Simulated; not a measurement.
# FeS: the cost of one run

Method: DFT PBEsol, scalar-relativistic, plane waves, PAW.

1 further run of the same task is left out (set aside as unsound or not needed).

## (1) The system as given

The structure is cubic, space group F-43m (No. 216). The conventional cell has a = 5.409 Å, b = 5.409 Å, c = 5.409 Å, α = 90.00°, β = 90.00°, γ = 90.00°. Zn (site symmetry -43m) has 4 S at 2.34 Å as nearest neighbours. Around S (site symmetry -43m) lie 4 Zn at 2.34 Å.

As a file:

```cif
data_structure
_symmetry_space_group_name_H-M 'P 1'
_symmetry_Int_Tables_number 1
_cell_length_a 3.8250
_cell_length_b 3.8250
_cell_length_c 3.8250
_cell_angle_alpha 60.000
_cell_angle_beta 60.000
_cell_angle_gamma 60.000
_cell_volume 39.57
loop_
_atom_site_label
_atom_site_type_symbol
_atom_site_fract_x
_atom_site_fract_y
_atom_site_fract_z
_atom_site_occupancy
Zn1 Zn 0.00000 0.00000 0.00000 1
S1 S 0.75000 0.75000 0.75000 1
```

The structure comes from the Crystallography Open Database.

## (2) Substitution of an element, cell strained: Zn → Fe, first probe

What differs from the listed cell: Fe takes all sites of Zn, and lengths are scaled by 1.026 as a first guess of the size; strain xx, yy, zz, yz, xz, xy = -1.0, -1.0, -1.0, +0.0, +0.0, +0.0 %.

Input file input.yaml:

```yaml
crystal:
  lattice:
    - [0.0, 2.7484049222, 2.7484049222]
    - [2.7484049222, 0.0, 2.7484049222]
    - [2.7484049222, 2.7484049222, 0.0]
  atoms:
    - { symbol: Fe, position: [0.0, 0.0, 0.0], spin: 4.0 }
    - { symbol: S, position: [0.75, 0.75, 0.75] }
basis:
  ecutwfc: 420
kpoints:
  mp_grid: { grid: [6, 6, 6] }
hamiltonian:
  xc: pbesol
scf:
  occupations: { method: gaussian, width: 0.1 }
  lower_state_search: "off"
output:
  forces: true
  stress: true
  eigenvalues: true
  populations: true
magnetization:
  spin_polarized: true
```

Command:

```
$ dft run input.yaml --threads 1 --pin off --max-ram 1331MiB --backend cpu --events-out ev --progress --plain --runs-dir out
```

What time and memory should one allow on 1 thread of an x86-64 CPU, shared host?

About 6.5 s, with a peak of 0.33 GiB.
